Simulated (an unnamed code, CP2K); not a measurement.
Given: the input of a run of CP2K 2026.2 on SiO2. The cell comes from a database or a generator and needn't be the stable form of this composition.

File sio2_scf.inp:

```
&GLOBAL
  PROJECT sio2_scf
  RUN_TYPE ENERGY_FORCE
  PRINT_LEVEL LOW
&END GLOBAL
&FORCE_EVAL
  METHOD QS
  STRESS_TENSOR ANALYTICAL
  &DFT
    BASIS_SET_FILE_NAME BASIS_MOLOPT_UZH
    POTENTIAL_FILE_NAME POTENTIAL_UZH
    &MGRID
      CUTOFF 600
      REL_CUTOFF 60
      NGRIDS 4
    &END MGRID
    &QS
      METHOD GPW
      EPS_DEFAULT 1.0E-10
    &END QS
    &KPOINTS
      SCHEME MONKHORST-PACK 6 6 5
      GAMMA_CENTERED T
      SYMMETRY T
      SYMMETRY_BACKEND SPGLIB
    &END KPOINTS
    &SCF
      SCF_GUESS ATOMIC
      EPS_SCF 1.0E-6
      MAX_SCF 100
      ADDED_MOS 24
      CHOLESKY OFF
      EPS_EIGVAL 1.0E-7
      &DIAGONALIZATION ON
        ALGORITHM STANDARD
      &END DIAGONALIZATION
      &MIXING ON
        METHOD BROYDEN_MIXING
        ALPHA 0.4
        BETA 1.5
        NBUFFER 8
      &END MIXING
      &SMEAR ON
        METHOD FERMI_DIRAC
        ELECTRONIC_TEMPERATURE [K] 580.226
      &END SMEAR
    &END SCF
    &XC
      &XC_FUNCTIONAL PBE
      &END XC_FUNCTIONAL
    &END XC
    &PRINT
      &KPOINTS ON
      &END KPOINTS
      &MULLIKEN ON
      &END MULLIKEN
      &MO ON
        ENERGIES T
        OCCUPATION_NUMBERS T
        &EACH
          QS_SCF 0
        &END EACH
        ADD_LAST NUMERIC
      &END MO
      &LOWDIN ON
      &END LOWDIN
      &HIRSHFELD ON
        SHAPE_FUNCTION DENSITY
      &END HIRSHFELD
    &END PRINT
  &END DFT
  &SUBSYS
    &CELL
      A 4.9149661767 0.0000000000 0.0000000000
      B -2.4574830884 4.2564855678 0.0000000000
      C 0.0000000000 0.0000000000 5.4313011400
      PERIODIC XYZ
    &END CELL
    &COORD
      Si  2.3046837200 0.0000000000 1.8104337132
      Si  -1.1523418600 1.9959146492 3.6208674268
      Si  1.3051412283 2.2605709186 0.0000000000
      O   2.7647960915 2.4968787386 4.7891892924
      O   3.2374454604 0.6136625470 2.9787555787
      O   1.3702077132 1.1459442822 1.1683218656
      O   -1.0872753752 3.1105412856 2.4525455613
      O   0.7799623720 3.6428230208 0.6421118476
      O   0.3073130031 1.7596068292 4.2629792744
    &END COORD
    &KIND Si
      BASIS_SET TZVP-MOLOPT-PBE-GTH-q4
      POTENTIAL GTH-PBE-q4
    &END KIND
    &KIND O
      BASIS_SET TZVP-MOLOPT-PBE-GTH-q6
      POTENTIAL GTH-PBE-q6
    &END KIND
    &PRINT
      &ATOMIC_COORDINATES ON
      &END ATOMIC_COORDINATES
      &CELL ON
      &END CELL
      &SYMMETRY ON
      &END SYMMETRY
    &END PRINT
  &END SUBSYS
  &PRINT
    &FORCES ON
    &END FORCES
    &STRESS_TENSOR ON
    &END STRESS_TENSOR
  &END PRINT
&END FORCE_EVAL
```

Potentials or basis: POTENTIAL_UZH Si GTH-PBE-q4, O GTH-PBE-q6; TZVP-MOLOPT-PBE-GTH basis.

The run is started by

```bash
$ OMP_NUM_THREADS=1 cp2k.psmp -i sio2_scf.inp -o sio2_scf.out
```

**Question.** Translate it to the unnamed code. Potentials or basis there: all-electron LAPW, scalar-relativistic.

**Answer.** As run (cutoffs and basis follow the program's own potentials, and thresholds, step limits or extra output files can differ):

File input.yaml:

```yaml
crystal:
  lattice:
    - [4.9149661767, 0.0, 0.0]
    - [-2.4574830884, 4.2564855678, 0.0]
    - [0.0, 0.0, 5.43130114]
  atoms:
    - { symbol: Si, position: [0.46891141, 0.0, 0.3333333333] }
    - { symbol: Si, position: [0.0, 0.46891141, 0.6666666667] }
    - { symbol: Si, position: [0.53108859, 0.53108859, 0.0] }
    - { symbol: O, position: [0.85582882, 0.58660571, 0.8817756867] }
    - { symbol: O, position: [0.73077689, 0.14417118, 0.5484423533] }
    - { symbol: O, position: [0.41339429, 0.26922311, 0.21510902] }
    - { symbol: O, position: [0.14417118, 0.73077689, 0.4515576467] }
    - { symbol: O, position: [0.58660571, 0.85582882, 0.1182243133] }
    - { symbol: O, position: [0.26922311, 0.41339429, 0.78489098] }
kpoints:
  mp_grid: { grid: [6, 6, 5] }
scf:
  occupations: { method: fermi_dirac, width: 0.05 }
hamiltonian:
  xc: pbe
  pseudopotentials: { kind: all_electron, lapw: { basis_error: 0.001 } }
output:
  forces: true
  stress: true
  eigenvalues: true
  populations: true
```

Potentials or basis: all-electron LAPW, scalar-relativistic.

The run is started by

```bash
$ dft run input.yaml --threads 8 --pin off --max-ram 24576MiB --backend cpu --events-out ev --progress --plain --runs-dir out
```

Both were run:

|  | CP2K | unnamed code |
| --- | --- | --- |
| Pressure | 5.0 GPa | 5.5 GPa |
| Largest force | 0.280 eV/Å | 0.285 eV/Å |

Where the unnamed code's input types no cutoff or centring, it takes its own default and a Γ-centred mesh.

Pressure is positive in compression.

Wall time of the runs with 9 atoms in the input: PBE single point in the unnamed code, 29 s on 8 threads of Intel Xeon Platinum 8259CL (Skylake/Cascade Lake). The hosts were shared, so the times are rough. The unnamed code was a development build.
